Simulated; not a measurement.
**An input for La2O3**

```yaml
crystal:
  lattice:
    - [7.381864, -1.899048, 0.0]
    - [7.381864, 1.899048, 0.0]
    - [-1.65003, 0.0, 9.075496]
  atoms:
    - { symbol: La, position: [0.309568, 0.309568, 0.861663] }
    - { symbol: La, position: [0.634486, 0.634486, 0.492526] }
    - { symbol: La, position: [0.690432, 0.690432, 0.138337] }
    - { symbol: La, position: [0.032952, 0.032952, 0.812011] }
    - { symbol: La, position: [0.365514, 0.365514, 0.507474] }
    - { symbol: La, position: [0.967048, 0.967048, 0.187989] }
    - { symbol: O, position: [0.200299, 0.200299, 0.627299] }
    - { symbol: O, position: [0.128121, 0.128121, 0.286347] }
    - { symbol: O, position: [0.525841, 0.525841, 0.65665] }
    - { symbol: O, position: [0.175928, 0.175928, 0.974851] }
    - { symbol: O, position: [0.824072, 0.824072, 0.025149] }
    - { symbol: O, position: [0.799701, 0.799701, 0.372701] }
    - { symbol: O, position: [0.474159, 0.474159, 0.34335] }
    - { symbol: O, position: [0.871879, 0.871879, 0.713653] }
    - { symbol: O, position: [0.5, 0.5, 0.0] }
kpoints:
  mp_grid: { grid: [6, 6, 3] }
scf:
  occupations: { method: fermi_dirac, width: 0.02 }
  max_iter: 1
hamiltonian:
  xc: pbe
  pseudopotentials: { kind: paw, frozen_core: stored }
output:
  forces: true
  stress: true
  populations: true
  efg: { quadrupole_moments_barn: { La: 0.206, O: -0.02558 } }
```

```sh
dft run input.yaml --threads 1 --pin off --max-ram 3072MiB --backend cpu --events-out ev --progress --plain --runs-dir out
```

Question: Does this calculation finish, and if not, why?

Answer: No converged result was reached. The input holds a cap of too few SCF iterations. The program says:

```
Error: did not converge after 1 iterations: dr2 = 6.57e-3 (threshold 1.00e-7), under the density mixer `msr1`, which `scf.mixing.algorithm: auto` chose by the deck's other keys (type `scf.mixing.algorithm: msr1` to keep it); raise `scf.max_iter`, which need not help a stalled SCF, or adjust the mixing (`scf.mixing`) or, under a smearing, its width (`scf.occupations.width`, in either direction: another width is another result) …
```

```
SCF iter   1: F=—  HF=-42636.117193 eV  |F-HF|=—  |Δ(HF+E_count)|=         —  Δρ=2.19e-3  dr2=6.57e-3  ethr=1.77e-3  ⟨swp⟩=13.4  Hψ=29416  notcnv=0
```

Against a sound input the change was `scf.max_iter`: not typed → 1.

With the sound settings the run converges and gives V_zz (10²¹ V/m²) La1 9.27 (η 0.47), La2 4.58 (η 0.55), La4 19.29 (η 0.75), O7 2.57 (η 0.49), O8 -2.09 (η 0.36), O9 0.65 (η 0.12), among others; a site carries the number of its first atom in the input. Without spin–orbit coupling (the program notes it for La) the gradients can shift by some per cent, and by up to a factor of two, as the program warns.

Of two timed runs behind this (inputs of 15 atoms; 1 unconverged or failed), the shorter lasted 14 s of wall time and the longer 38 s, on one thread of Intel Xeon Platinum 8488C (Sapphire Rapids). The hosts were shared with other jobs. The program was a development build.
